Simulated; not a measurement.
FeN under pressure: fit and missing row

FeN, F-43m, a = 4.223 Å. The structure is a COD entry; whether it is the stable form wasn't checked. The program: PBE, PAW, 420 eV, Γ-centred 18×18×18 mesh on 2 atoms, Gaussian smearing 0.10 eV; no spin polarisation. Cell and atoms are relaxed at each pressure, and no other structure is tried, so the rows at high pressure may lie past a change of phase.

```
V (Å³/atom) P (GPa)
          ?    40.02
      8.831    20.01
      9.097    10.06
      9.249     5.05
      9.347     2.00
      9.416    -0.01
      9.488    -2.04
```

Task: Take V0 = 9.416 Å³/atom, count pressures from its P0 = -0.01 GPa, fit the third-order Birch–Murnaghan form to the other rows, and predict the missing volume.

Result: With the Eulerian strain f = ½[(V0/V)^(2/3) − 1] and y = (P − P0)/[3f(1 + 2f)^(5/2)], the form is the line y = B0 + 1.5 B0 (B0′ − 4) f. Rows (f, y): 0.02184, 274.6; 0.01162, 272.7; 0.00600, 272.9; 0.00246, 269.0; -0.00253, 270.9. Means f = 0.007878, y = 272.02; Σ(Δf)² = 0.0003501, ΣΔfΔy = 0.06493; the slope is their ratio. y = 270.6 + 185.4 f GPa, so B0 = 270.6 GPa and B0′ = 4 + 2 × (185.4)/(3 × 270.6) = 4.46. P = 40.02 GPa is met at f = 0.03966 (y = 277.95), so V = V0 (1 + 2f)^(−3/2) = 8.397 Å³/atom. The run gave 8.393 Å³/atom, so the fit is 0.004 Å³/atom too high, a small miss on the scale of the series. The form still works here, 91 % of the fitted range beyond its end.

Spin polarisation was left out, and a magnetic state may lie lower.

Time and hardware: 7 of the runs behind this (inputs of 2 atoms) took 6.1 to 28 s of wall time each (median 17 s), on one thread of Arm Neoverse V1 (where recorded). Among them: PBE cell relaxation, 28 s. Launch command of the longest: `dft run input.yaml --threads 1 --pin off --max-ram 2560MiB --backend cpu --events-out ev --progress --plain --runs-dir out`. Some hosts were shared, so the times are rough. The program was a development build.
